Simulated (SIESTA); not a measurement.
# MnRh under changes of volume

One of the cells (14.103 Å³/atom); the others are scaled copies at fixed shape and fractional positions:

```
Rh Mn
1.0
     3.04400    0.00000    0.00000
     0.00000    3.04400    0.00000
     0.00000    0.00000    3.04400
Rh Mn
1 1
Direct
  0.50000 0.50000 0.50000
  0.00000 0.00000 0.00000
```

- Program: SIESTA 5.4.2
- Functional: LDA
- Potentials or basis: PseudoDojo 0.4 standard (LDA files)
- Basis: DZP (energy shift 0.003 Ry; two zetas on semicore shells)
- Grid cutoff: 800 Ry
- Energy shift: 0.003 Ry
- k mesh: 7 × 7 × 7
- Occupations: fermi-dirac, width 0.05 eV
- Spin: collinear spin, ferromagnetic start
- Starting moments: [0.6, 4.0] μB

```tsv
volume (Å³/atom)	energy over the lowest point (meV/atom)	pressure (GPa)	moment (μB per cell)
13.257	0.00	-4.3	4.03
13.539	11.60	-8.7	4.04
13.821	30.45	-12.4	4.05
14.103	55.34	-15.6	4.06
14.385	85.52	-18.5	4.07
14.667	?	?	?
14.949	159.94	-23.2	4.09
```

Question: What does the run at 14.667 Å³/atom give?

Answer: Energy over the lowest point 120.65 meV/atom; pressure -21.1 GPa; moment 4.08 μB per cell.

Worked out: A Birch-Murnaghan fit of order 3 (a polynomial in V^(-2/3)) to the other rows has its minimum at 12.99 Å³/atom, just outside them, with B0 = V·E''(V) = 234 GPa and B' = 4.9. It gives 120.66 meV/atom at 14.667 Å³/atom, against the run's 120.65, and -dE/dV = -21.2 GPa, against -21.1. A straight line through the other rows of the moment, of slope 0.0355 μB per Å³/atom, gives 4.08 μB, against the run's 4.08.

Energies are extrapolated to zero smearing.

Caveats: short orbitals over semicore shells can move pressures by several GPa; the basis of atomic orbitals isn't converged, which shifts pressures, moduli and gaps.

Timing: 7 timed runs behind this (LDA single point; inputs of 2 atoms) needed 85 s to 1.7 min of wall time each (median 95 s), on one thread of Arm Neoverse V2. Launch command of the longest: `siesta < MnRh.fdf > MnRh.out 2>&1`. The hosts were shared with other jobs, which can slow a run.
